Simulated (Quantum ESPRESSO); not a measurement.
Input of a Quantum ESPRESSO 7.5 run:

The input pw.in:

```
&CONTROL
  calculation = 'scf'
  prefix = 'pwscf'
  outdir = './tmp'
  pseudo_dir = './pseudo'
  tprnfor = .true.
  tstress = .true.
  disk_io = 'low'
/
&SYSTEM
  ibrav = 0
  nat = 2
  ntyp = 2
  ecutwfc = 75
  nbnd = 14
  input_dft = 'r2scan'
  occupations = 'smearing'
  smearing = 'fd'
  degauss = 0.00367493
  nosym = .true.
/
&ELECTRONS
  conv_thr = 1d-08
  electron_maxstep = 120
  mixing_beta = 0.5
/
ATOMIC_SPECIES
As    74.9216 As_ONCV_PBE-1.2.upf
Al    26.9815 Al_ONCV_PBE-1.2.upf
CELL_PARAMETERS bohr
   0.0000000000    5.3486808231    5.3486808231
   5.3486808231    0.0000000000    5.3486808231
   5.3486808231    5.3486808231    0.0000000000
ATOMIC_POSITIONS bohr
As     8.0230212347    8.0230212347    8.0230212347
Al     0.0000000000    0.0000000000    0.0000000000
K_POINTS automatic
6 6 6 0 0 0
```

bands.in

```
&CONTROL
  calculation = 'bands'
  prefix = 'pwscf'
  outdir = './tmp'
  pseudo_dir = './pseudo'
  disk_io = 'low'
  verbosity = 'high'
/
&SYSTEM
  ibrav = 0
  nat = 2
  ntyp = 2
  ecutwfc = 75
  nbnd = 14
  input_dft = 'r2scan'
  occupations = 'smearing'
  smearing = 'fd'
  degauss = 0.00367493
  nosym = .true.
/
&ELECTRONS
  conv_thr = 1d-08
  electron_maxstep = 120
  mixing_beta = 0.5
  diago_full_acc = .true.
  startingwfc = 'random'
/
ATOMIC_SPECIES
As    74.9216 As_ONCV_PBE-1.2.upf
Al    26.9815 Al_ONCV_PBE-1.2.upf
CELL_PARAMETERS bohr
   0.0000000000    5.3486808231    5.3486808231
   5.3486808231    0.0000000000    5.3486808231
   5.3486808231    5.3486808231    0.0000000000
ATOMIC_POSITIONS bohr
As     8.0230212347    8.0230212347    8.0230212347
Al     0.0000000000    0.0000000000    0.0000000000
K_POINTS crystal
60
 0.0000000000  0.0000000000  0.0000000000 1
 0.0625000000  0.0000000000  0.0625000000 1
 0.1250000000  0.0000000000  0.1250000000 1
 0.1875000000  0.0000000000  0.1875000000 1
 0.2500000000  0.0000000000  0.2500000000 1
 0.3125000000  0.0000000000  0.3125000000 1
 0.3750000000  0.0000000000  0.3750000000 1
 0.4375000000  0.0000000000  0.4375000000 1
 0.5000000000  0.0000000000  0.5000000000 1
 0.5000000000  0.0625000000  0.5625000000 1
 0.5000000000  0.1250000000  0.6250000000 1
 0.5000000000  0.1875000000  0.6875000000 1
 0.5000000000  0.2500000000  0.7500000000 1
 0.4375000000  0.3125000000  0.7500000000 1
 0.3750000000  0.3750000000  0.7500000000 1
 0.3375000000  0.3375000000  0.6750000000 1
 0.3000000000  0.3000000000  0.6000000000 1
 0.2625000000  0.2625000000  0.5250000000 1
 0.2250000000  0.2250000000  0.4500000000 1
 0.1875000000  0.1875000000  0.3750000000 1
 0.1500000000  0.1500000000  0.3000000000 1
 0.1125000000  0.1125000000  0.2250000000 1
 0.0750000000  0.0750000000  0.1500000000 1
 0.0375000000  0.0375000000  0.0750000000 1
 0.0000000000  0.0000000000  0.0000000000 1
 0.0625000000  0.0625000000  0.0625000000 1
 0.1250000000  0.1250000000  0.1250000000 1
 0.1875000000  0.1875000000  0.1875000000 1
 0.2500000000  0.2500000000  0.2500000000 1
 0.3125000000  0.3125000000  0.3125000000 1
 0.3750000000  0.3750000000  0.3750000000 1
 0.4375000000  0.4375000000  0.4375000000 1
 0.5000000000  0.5000000000  0.5000000000 1
 0.5250000000  0.4500000000  0.5250000000 1
 0.5500000000  0.4000000000  0.5500000000 1
 0.5750000000  0.3500000000  0.5750000000 1
 0.6000000000  0.3000000000  0.6000000000 1
 0.6250000000  0.2500000000  0.6250000000 1
 0.5833333333  0.2500000000  0.6666666667 1
 0.5416666667  0.2500000000  0.7083333333 1
 0.5000000000  0.2500000000  0.7500000000 1
 0.5000000000  0.2857142857  0.7142857143 1
 0.5000000000  0.3214285714  0.6785714286 1
 0.5000000000  0.3571428571  0.6428571429 1
 0.5000000000  0.3928571429  0.6071428571 1
 0.5000000000  0.4285714286  0.5714285714 1
 0.5000000000  0.4642857143  0.5357142857 1
 0.5000000000  0.5000000000  0.5000000000 1
 0.4821428571  0.4821428571  0.5357142857 1
 0.4642857143  0.4642857143  0.5714285714 1
 0.4464285714  0.4464285714  0.6071428571 1
 0.4285714286  0.4285714286  0.6428571429 1
 0.4107142857  0.4107142857  0.6785714286 1
 0.3928571429  0.3928571429  0.7142857143 1
 0.3750000000  0.3750000000  0.7500000000 1
 0.6250000000  0.2500000000  0.6250000000 1
 0.5937500000  0.1875000000  0.5937500000 1
 0.5625000000  0.1250000000  0.5625000000 1
 0.5312500000  0.0625000000  0.5312500000 1
 0.5000000000  0.0000000000  0.5000000000 1
```

Potentials or basis: SG15 PBE 1.2.

Launch:

```bash
$ OMP_NUM_THREADS=1 mpirun -n 2 pw.x -nk 2 -in pw.in > pw.out
$ OMP_NUM_THREADS=1 mpirun -n 2 pw.x -nk 2 -in bands.in > bands.out
```

(1) Predict the band gap on the k mesh.

(2) Estimate the band gap along the path.

(3) Predict the pressure.

## Answers

(1) 1.69 eV, indirect (least direct gap 2.51 eV).

(2) 1.69 eV, indirect (least direct gap 2.51 eV).

(3) 2.0 GPa.

Caveat: the potentials were made for another functional, which shifts forces and pressure.

Cost: the r2SCAN band structure behind this (2 atoms in its input) needed 2.9 min (wall time) on 2 MPI ranks of Arm Neoverse V2. The host was shared with other jobs, which can slow a run.
